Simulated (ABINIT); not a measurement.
A calculation with ABINIT 10.8.3 (patched build) of Sn2Pt (ASE script, Cartesian positions):

run.py

```python
import json, os
import numpy as np
from ase.units import GPa
from ase.calculators.abinit import Abinit, AbinitProfile
from ase.io import read

atoms = read('Sn2Pt.xyz')

profile = AbinitProfile(command='abinit', pp_paths=[os.path.abspath('pseudos')])
params = dict(
    pps='pawxml', xc='PBE',
    ecut=598.6505,
    pawecutdg=1197.301,
    kptopt=1,
    ngkpt=[7, 7, 7],
    nshiftk=1,
    shiftk=[0.0, 0.0, 0.0],
    ixc=11,
    nband=23,
    occopt=3,
    tsmear=0.05,
    nstep=100,
    tolvrs=1e-09,
    prtwf=0,
    prtden=0,
)

atoms.calc = Abinit(profile=profile, directory='run', **params)
energy = atoms.get_potential_energy()
forces = atoms.get_forces()
stress = atoms.get_stress()
print(f'energy {energy:.6f} eV')
print('forces (eV/A)')
print(np.round(forces, 5))
print('stress (GPa, Voigt, tension positive)', np.round(stress / GPa, 4))
json.dump(dict(energy=energy, forces=forces.tolist(), stress=stress.tolist(), cell=atoms.cell.tolist(), frac=atoms.get_scaled_positions(wrap=False).tolist()), open('results.json', 'w'))
```

The input Sn2Pt.xyz:

```xyz
3
Lattice="0.0000000000 3.2125000000 3.2125000000 3.2125000000 0.0000000000 3.2125000000 3.2125000000 3.2125000000 0.0000000000" Properties=species:S:1:pos:R:3 pbc="T T T"
Pt     0.0000000000      0.0000000000      0.0000000000
Sn     4.8187500000      4.8187500000      4.8187500000
Sn     1.6062500000      1.6062500000      1.6062500000
```

Potentials or basis: JTH PAW PBE v2.0.

Run with:

```sh
$ python run.py
```

Problem. Write the same calculation in another form: native input, structure from a POSCAR.

Solution. As run:

run.abi

```
pp_dirpath "./"
pseudos "Pt.GGA_PBE-JTH.xml, Sn.GGA_PBE-JTH.xml"

structure "poscar:POSCAR"
natom 3

ecut 598.650497 eV
pawecutdg 44.0

kptopt 1
ngkpt 7 7 7
nshiftk 1
shiftk 0.0 0.0 0.0

ixc 11

nband 23
occopt 3
tsmear 0.05 eV

nstep 100
tolvrs 1.0e-9

iomode 3
prtwf 0
prtden 0
prteig 0
prtebands 0
```

File POSCAR:

```
Sn2Pt
1.0
    0.0000000000      3.2125000000      3.2125000000
    3.2125000000      0.0000000000      3.2125000000
    3.2125000000      3.2125000000      0.0000000000
Pt Sn
1 2
Direct
    0.0000000000      0.0000000000      0.0000000000  Pt
    0.7500000000      0.7500000000      0.7500000000  Sn
    0.2500000000      0.2500000000      0.2500000000  Sn
```

Potentials or basis: JTH PAW PBE v2.0.

Command:

```bash
$ abinit run.abi > log 2>&1
```

Both were run:

|  | ASE script, Cartesian positions | native input, structure from a POSCAR |
| --- | --- | --- |
| Pressure | 6.4 GPa | 6.4 GPa |
| Band gap on the k mesh | none (metal or under the smearing width) | none (metal or under the smearing width) |
| Valence electrons inside the program's atomic spheres | Pt 8.70; Sn 11.98 | Pt 8.70; Sn 11.98 |

Keys that steer only the numerical path or the files written may differ.

Of two timed runs behind this (PBE single point; inputs of 3 atoms), the shorter needed 74 s of wall time and the longer 78 s, on one thread of Arm Neoverse V1. The hosts were shared with other jobs.
